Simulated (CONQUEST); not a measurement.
Crystal: LaIn3.

```
La In
1.0
     4.77405    0.00000    0.00000
     0.00000    4.77405    0.00000
     0.00000    0.00000    4.77405
La In
1 3
Direct
  0.00947 0.02327 0.00534
  0.99891 0.49876 0.49873
  0.49994 0.50008 0.99443
  0.49973 0.00304 0.50128
```

The cell comes from a database or a generator and needn't be the stable form of this composition.

The cell isn't the ideal one: atoms moved at random, drawn with an rms of 0.05 Å.

Base run:

| Item | Value |
| --- | --- |
| Program | CONQUEST 1.3 |
| Functional | PBE |
| Potentials or basis | PseudoDojo NC PBE, DZP, multi-site functions of range 8 bohr, grid cutoff 120 Ha |
| k mesh | 6 × 6 × 6 |
| Occupations | fermi-dirac, width 0.05 eV |
| Spin | no spin polarisation |

Its results: band gap on the k mesh none (metal or under the smearing width); pressure 3.1 GPa; largest force 0.778 eV/Å.

Q: After a change of settings the same cell gave: band gap on the k mesh none (metal or under the smearing width); pressure 2.0 GPa; largest force 0.751 eV/Å. Which change was it?
A. potentials or basis from PseudoDojo NC PBE, DZP, multi-site functions of range 8 bohr, grid cutoff 120 Ha to PseudoDojo NC PBE, DZP, multi-site functions of range 3 bohr, grid cutoff 120 Ha
B. potentials or basis from PseudoDojo NC PBE, DZP, multi-site functions of range 8 bohr, grid cutoff 120 Ha to PseudoDojo NC PBE, DZP, multi-site functions of range 12 bohr, grid cutoff 120 Ha
C. potentials or basis from PseudoDojo NC PBE, DZP, multi-site functions of range 8 bohr, grid cutoff 120 Ha to PseudoDojo NC PBE, DZP, multi-site functions of range 5 bohr, grid cutoff 120 Ha

A: B.

Caveats: multi-site functions contract the basis, which raises the energy a little and makes forces and stress less exact; the basis of atomic orbitals isn't converged, which shifts pressures, moduli and gaps.

Time and hardware: 6 timed runs behind this (PBE single point) took 76 s to 3.2 min of wall time each (median 1.9 min), on one thread of Intel Xeon 6975P-C (Granite Rapids). Launch command: `OMP_NUM_THREADS=1 Conquest`. The hosts were shared, so the times are rough.
